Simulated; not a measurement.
# MgRh at several levels of theory

One geometry, relaxed with PBE, and single points on it; plane waves with PAW potentials, scalar-relativistic unless the row names spin-orbit coupling. No spin polarisation. Meshes are on the primitive cell of 2 atoms. Gaps are the least over mesh and band path; pressure is positive in compression. Smearing is Gaussian, 0.10 eV.

Space group Pm-3m (No. 221). a = 3.122 Å, b = 3.122 Å, c = 3.122 Å, α = 90.00°, β = 90.00°, γ = 90.00°
```csv
atom,site,symmetry,x,y,z
Mg,1a,m-3m,0.0000,0.0000,0.0000
Rh,1b,m-3m,0.5000,0.5000,0.5000
```

```json
{"level": "PBE", "cutoff (eV)": "420", "k mesh": "14×14×14", "gap (eV)": "0", "pressure (GPa)": "0.0", "rough cost with bands (core-min)": "0.22"}
```

Q: What do r2SCAN, PBE with spin-orbit coupling, LDA give on the same cell?

A:
```json
{"level": "r2SCAN", "cutoff (eV)": "500", "k mesh": "14×14×14", "gap (eV)": "0", "pressure (GPa)": "-3.7", "rough cost with bands (core-min)": "0.4"}
{"level": "PBE with spin-orbit coupling", "cutoff (eV)": "420", "k mesh": "14×14×14", "gap (eV)": "0", "pressure (GPa)": "0.0", "rough cost with bands (core-min)": "0.5"}
{"level": "LDA", "cutoff (eV)": "420", "k mesh": "14×14×14", "gap (eV)": "0", "pressure (GPa)": "-8.7", "rough cost with bands (core-min)": "0.23"}
```

Hardware for the timed runs behind this: one thread of Arm Neoverse V2. The hosts were shared with other jobs. The program was a development build.
